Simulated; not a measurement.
A plane-wave DFT run (scalar-relativistic PAW potentials unless the input names others): input and command.

```yaml
crystal:
  lattice:
    - [3.5566632462, 0.0, 0.0]
    - [-1.7783316231, 3.0801607239, 0.0]
    - [0.0, 0.0, 41.6135277416]
  atoms:
    - { symbol: Te, position: [0.3333333333, 0.6666666667, 0.1802298533] }
    - { symbol: Mo, position: [0.6666666667, 0.3333333333, 0.2236785658] }
    - { symbol: Te, position: [0.3333333333, 0.6666666667, 0.2671272782] }
    - { symbol: Te, position: [0.6666666667, 0.3333333333, 0.3644441428] }
    - { symbol: Mo, position: [0.3333333333, 0.6666666667, 0.4078928553] }
    - { symbol: Te, position: [0.6666666667, 0.3333333333, 0.4513415677] }
    - { symbol: Te, position: [0.3333333333, 0.6666666667, 0.5486584323] }
    - { symbol: Mo, position: [0.6666666667, 0.3333333333, 0.5921071447] }
    - { symbol: Te, position: [0.3333333333, 0.6666666667, 0.6355558572] }
    - { symbol: Te, position: [0.6666666667, 0.3333333333, 0.7328727218] }
    - { symbol: Mo, position: [0.3333333333, 0.6666666667, 0.7763214342] }
    - { symbol: Te, position: [0.6666666667, 0.3333333333, 0.8197701467] }
basis:
  ecutwfc: 420
kpoints:
  mp_grid: { grid: [9, 9, 1] }
hamiltonian:
  xc: pbe
scf:
  occupations: { method: gaussian, width: 0.05 }
  max_iter: 80
output:
  forces: true
  eigenvalues: true
efield:
  axis: 3
  dipole_correction: true
  ramp_width: 0.04
magnetization:
  spin_polarized: many
```

```bash
dft run input.yaml --threads 4 --pin off --max-ram 8192MiB --backend cpu --events-out ev --progress --plain --runs-dir out
```

**Question.** What is wrong with this input?

**Answer.** The program refuses it, because of a value of the wrong type (magnetization.spin_polarized: not typed → "many"). Without that key it is accepted.

Abridged log:
```
Error: YAML parse error: error: line 36 column 19: invalid boolean (strict mode expects true/false)
  --> <input>:36:19
   |
34 |   ramp_width: 0.04
35 | magnetization:
36 |   spin_polarized: many
   |                   ^ invalid boolean (strict mode expects true/false)
```